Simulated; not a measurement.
## Two inputs for Na3BP2

This input was run with an electronic-structure code:

```yaml
crystal:
  lattice:
    - [6.9947, 0.0, 0.0]
    - [0.0, 9.2789, 0.0]
    - [-3.2867687165, 0.0, 8.5489433502]
  atoms:
    - { symbol: Na, position: [0.73614, 0.78671, 0.31759] }
    - { symbol: Na, position: [0.26386, 0.28671, 0.18241] }
    - { symbol: Na, position: [0.26386, 0.21329, 0.68241] }
    - { symbol: Na, position: [0.73614, 0.71329, 0.81759] }
    - { symbol: Na, position: [0.77839, 0.02737, 0.61147] }
    - { symbol: Na, position: [0.22161, 0.52737, 0.88853] }
    - { symbol: Na, position: [0.22161, 0.97263, 0.38853] }
    - { symbol: Na, position: [0.77839, 0.47263, 0.11147] }
    - { symbol: Na, position: [0.75637, 0.43062, 0.52174] }
    - { symbol: Na, position: [0.24363, 0.93062, 0.97826] }
    - { symbol: Na, position: [0.24363, 0.56938, 0.47826] }
    - { symbol: Na, position: [0.75637, 0.06938, 0.02174] }
    - { symbol: B, position: [0.2244, 0.6712, 0.18216] }
    - { symbol: B, position: [0.7756, 0.1712, 0.31784] }
    - { symbol: B, position: [0.7756, 0.3288, 0.81784] }
    - { symbol: B, position: [0.2244, 0.8288, 0.68216] }
    - { symbol: P, position: [0.44612, 0.56208, 0.23144] }
    - { symbol: P, position: [0.55388, 0.06208, 0.26856] }
    - { symbol: P, position: [0.55388, 0.43792, 0.76856] }
    - { symbol: P, position: [0.44612, 0.93792, 0.73144] }
    - { symbol: P, position: [0.99804, 0.77498, 0.13551] }
    - { symbol: P, position: [0.00196, 0.27498, 0.36449] }
    - { symbol: P, position: [0.00196, 0.22502, 0.86449] }
    - { symbol: P, position: [0.99804, 0.72502, 0.63551] }
  symmetry: { detect: false }
kpoints:
  mp_grid: { grid: [2, 1, 1] }
scf:
  occupations: { method: fermi_dirac, width: 0.02 }
hamiltonian:
  xc: pbe
  pseudopotentials: { kind: paw }
output:
  forces: true
  stress: true
  populations: true
  efg:
    quadrupole_moments_barn: { Na: 0.104, B: 0.04059 }
    contact_densities: true
```

```sh
dft run input.yaml --threads 1 --pin off --max-ram 3072MiB --backend cpu --events-out ev --progress --plain --runs-dir out
```

It converged. Of its output the block on the nuclei alone is shown, without the SCF iterations, energies, forces and stress (one atom of each set):

```
--- PAW observables at the nuclei: V_zz in 10²¹ V/m², potentials from the cell's mean, atoms counted from 1 ---
  atom   1  Na V_zz =    -0.353076   η = 0.8828   by run symmetry: not_imposed   C_q = -0.8879 MHz
            electrostatic potential = -974.669464 V   contact ρ = 5905.236485 e/Å³
  atom   5  Na V_zz =    -0.735112   η = 0.2548   by run symmetry: not_imposed   C_q = -1.8486 MHz
            electrostatic potential = -974.212606 V   contact ρ = 5904.848918 e/Å³
  atom   9  Na V_zz =    -0.884180   η = 0.8145   by run symmetry: not_imposed   C_q = -2.2235 MHz
            electrostatic potential = -974.113331 V   contact ρ = 5904.605289 e/Å³
  atom  13  B  V_zz =    -2.862458   η = 0.1193   by run symmetry: not_imposed   C_q = -2.8094 MHz
            electrostatic potential = -319.416953 V   contact ρ = 488.103147 e/Å³
  atom  17  P  V_zz =    +1.748697   η = 0.2626   by run symmetry: not_imposed
            electrostatic potential = -1490.327625 V   contact ρ = 16018.526952 e/Å³
  atom  21  P  V_zz =    +1.166642   η = 0.5241   by run symmetry: not_imposed
            electrostatic potential = -1490.337933 V   contact ρ = 16018.517197 e/Å³
```

Q: Can these gradients be trusted, and how do they compare with a run on standard settings?

A: Not as converged values. Against the standard input the change is `crystal.symmetry`: not typed → {detect: false}; `kpoints.mp_grid.grid`: [5, 3, 4] → [2, 1, 1]. A site carries the number of its first atom; V_zz in 10²¹ V/m².

```csv
site,V_zz standard,η standard,V_zz here,η here
Na1,0.41,0.48,-0.35,0.88
Na5,-0.75,0.34,-0.74,0.25
Na9,-0.85,0.91,-0.88,0.81
B,-2.90,0.06,-2.86,0.12
P17,1.63,0.48,1.75,0.26
P21,-1.46,0.62,1.17,0.52
```

The largest change of V_zz along a kept axis is on P17, from 1.63 to 1.75. The whole tensor moves most on P21, by 0.80 along its most changed direction. In per cent, |V_zz| changes by -2 to +4 on Na, -1 on B, +7 on P (all sites that start above 0.5, bar those whose gradient vanishes or changes sign or whose main axis turns by over 40°). Where |V_zz| stays above 0.1 and the axes keep their order, η moves most on P17, from 0.48 to 0.26. On P21, Na1 the largest principal value lies along another axis in the second run, so the two V_zz can't be compared directly. SCF iterations: 7 and 8. In the changed run the k-mesh is coarser than the standard one, so its values aren't converged ones.

On the reference run: The largest force is 0.4 eV/Å, so the atoms aren't at the calculated equilibrium and relaxing them would move these values.

Time and hardware: of two timed runs behind this (inputs of 24 atoms), the shorter took 12 s of wall time and the longer 99 s, on one thread of Intel Xeon Platinum 8488C (Sapphire Rapids). The hosts were shared with other jobs. The program was a development build.
